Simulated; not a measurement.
## Choice of functional: AlNi

```yaml
crystal:
  lattice:
    - [2.88100, 0.00000, 0.00000]
    - [0.00000, 2.88100, 0.00000]
    - [0.00000, 0.00000, 2.88100]
  atoms:
    - { symbol: Al, position: [0.00000, 0.00000, 0.00000] }
    - { symbol: Ni, position: [0.50000, 0.50000, 0.50000] }
```

Atoms are numbered in the order listed.

The cell is COD entry 9008802, as deposited and not checked against the literature; nothing was relaxed.

One fixed cell is solved with several functionals by all-electron LAPW, scalar-relativistically. A positive pressure means that the functional wants a larger cell.

Settings: a Γ-centred 13×13×13 k mesh, Fermi–Dirac smearing of 0.05 eV, basis error target 0.5 meV/atom, spin-polarised from start moments Ni2 1.5 μB (the moments died away, and the run ended non-magnetic).

```json
{"setting": "PBE", "P (GPa)": "?", "lowest spin-up level at Γ above −25 eV, from the valence-band top or, without a gap, the Fermi level (eV)": "-11.15"}
{"setting": "LDA", "P (GPa)": "-8.66", "lowest spin-up level at Γ above −25 eV, from the valence-band top or, without a gap, the Fermi level (eV)": "-11.10"}
{"setting": "PBEsol", "P (GPa)": "?", "lowest spin-up level at Γ above −25 eV, from the valence-band top or, without a gap, the Fermi level (eV)": "-11.15"}
{"setting": "r²SCAN", "P (GPa)": "-3.12", "lowest spin-up level at Γ above −25 eV, from the valence-band top or, without a gap, the Fermi level (eV)": "-11.75"}
```

Fill in "P (GPa)" for the row "PBE".

1.91.

Give the missing entry: row "PBEsol", column "P (GPa)".

-3.39.

Cost: 4 timed runs behind this (inputs of 2 atoms) took 18 to 37 s of wall time each, on one thread (processor not recorded). The program was a development build.
